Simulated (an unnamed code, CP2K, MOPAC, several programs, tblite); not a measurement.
What each method gives for K4HgAs2 (R-3m)

K4HgAs2 (started from an entry of an open crystallographic database), relaxed with r2SCAN in the unnamed code, was computed with several methods. The symmetry is R-3m (No. 166, trigonal); a = 5.753 Å, c = 27.890 Å in the conventional setting, 38.07 Å³ an atom. K is surrounded by 3 As at 3.45 Å; K is surrounded by 4 As at 3.30–3.48 Å; Hg is surrounded by 2 As at 2.49 Å; As is surrounded by 1 Hg at 2.49 Å and 7 K at 3.30–3.48 Å. The values are computed, spin-unpolarised, and not measurements.

Space group R-3m:H (No. 166). a = 5.753 Å, b = 5.753 Å, c = 27.890 Å, α = 90.00°, β = 90.00°, γ = 120.00°

| atom | site | symmetry | x | y | z |
| --- | --- | --- | --- | --- | --- |
| K | 6c | 3m | 0.6667 | 0.3333 | 0.7220 |
| K | 6c | 3m | 0.3333 | 0.6667 | 0.8740 |
| Hg | 3a | -3m | 0.0000 | 0.0000 | 0.0000 |
| As | 6c | 3m | 0.3333 | 0.6667 | 0.7559 |

Gaps and times are for a single point on this cell; volume and bulk modulus come from each method's own relaxation or energy curve at fixed shape, which is too stiff where a cell has free coordinates or axes. Times are rough, from shared hosts (Arm Neoverse V1), and each method has its own mesh and cell size. A dagger marks a closed or tiny gap in a crystal that DFT finds insulating: a failure of the method or a wrong SCF state. A double dagger marks a value from a curve with shape and coordinates held. GFN1-xTB (tblite) and PM6 (MOPAC) and PM7 (MOPAC): levels, charges or heat of formation failed a check of plausibility, so no values are given. PM6 (MOPAC), PM7 (MOPAC), GFN1-xTB (tblite) treat a cluster of cells at its zone centre, which samples few k points: where these miss a band edge, the gap comes out too large for that reason alone. Gaps from k meshes are read at a limited set of points (mesh, symmetry points, PBE's band edges), so each method's own least gap may be somewhat smaller. xTB and the PM methods were fitted mostly to molecules, and can miss a solid's gap by electronvolts. Minimal bases can be far off for gaps. d marks a direct gap, i an indirect one (no mark: not told apart), a dash a value that wasn't computed or didn't pass its checks.

```
                          method              kind       gap (eV)  own volume (Å³/atom)  bulk modulus (GPa)  atoms computed  processor time
light PBE (260 eV, its own mesh)  light plane-wave         0.73 i                     –                   –               7           3.7 s
               GFN1-xTB (tblite)     tight binding              –                     –                   –              84               –
                     PM6 (MOPAC)    semi-empirical              –                     –                   –              84               –
                     PM7 (MOPAC)    semi-empirical              –                     –                   –              84               –
                             PBE         semilocal         0.77 i                 39.26                 18‡               7            29 s
                          r2SCAN         semilocal         1.09 i                 38.07                 21‡               7            69 s
                  PBE/SZV (CP2K)       small basis  overlap 0.02†                40.99‡                 19‡               7               –
                 PBE/DZVP (CP2K)       small basis         0.81 i                39.81‡                 18‡               7               –
```

Against r2SCAN (1.09 eV) and with closed or daggered gaps left aside, the nearest gap at the points sampled is that of PBE/DZVP (CP2K) (-0.28 eV) and the farthest that of light PBE (260 eV, its own mesh) (-0.36 eV). r2SCAN is only a yardstick of convenience: semilocal gaps usually lie below measured ones, which GLLB-SC and hybrids aim to mend.

Volumes against r2SCAN's: PBE +3.1 %.

Runs without a result: GFN2-xTB (tblite) (single point), GLLB-SC (GPAW) (single point).

Spin-orbit coupling is left out; in compounds of Pb, Bi, Tl or Hg it can lower a gap by up to about 1 eV, split its edges or invert the bands.
